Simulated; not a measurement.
Runs of the program on CuI. Symmetry: P6_3mc, No. 186, hexagonal system. The conventional cell has a = 4.310 Å, b = 4.310 Å, c = 7.090 Å, α = 90.00°, β = 90.00°, γ = 120.00°. I (site symmetry 3m) is surrounded by 4 Cu at 2.62 to 2.73 Å. Around Cu (site symmetry 3m) lie 4 I at 2.62 to 2.73 Å. Measurements of this composition are mostly on another form, of space group No. 216.

| potentials or basis | cutoff (eV) | basis error allowed | gap on the mesh (eV) | pressure (GPa) | largest force (eV/Å) |
| --- | --- | --- | --- | --- | --- |
| all-electron LAPW, scalar-relativistic | 263 | 0.002 eV/atom | 0.99 | -3.2 | 0.13 |
| all-electron LAPW, inner shells corrected to Dirac's equation | 263 | 0.002 eV/atom | 0.99 | -3.2 | 0.13 |
| all-electron PAW datasets made for the crystal | 220 | - | 0.99 | -3.2 | 0.13 |
| all-electron LAPW, non-relativistic | 262 | 0.002 eV/atom | 1.96 | -2.5 | (a) |

Alike in all rows: task band structure; level PBEsol; no spin polarisation; cell as given; k mesh 7 × 7 × 4; smearing fermi-dirac 0.05 eV.

**Question.** Estimate the missing entries.

**Answer.** (a) 0.16.

Caveats: spin-orbit coupling is left out, which moves the levels of the heavy elements; relativity is left out, which matters for the heavier elements (some runs).

A k mesh can miss the band edges, and the runs leave out spin-orbit coupling on I.

The runs don't all hold the same shells in valence.

Timing: 4 timed runs behind this (PBEsol band structure; inputs of 4 atoms) took 71 to 83 s of wall time each, on 2 threads of Intel Xeon at 2.5 GHz (Skylake/Cascade Lake). Launch command: `dft run input.yaml --threads 2 --pin off --max-ram 8192MiB --backend cpu --events-out ev --progress --plain --runs-dir out`. The hosts were shared, and the program was a development build.
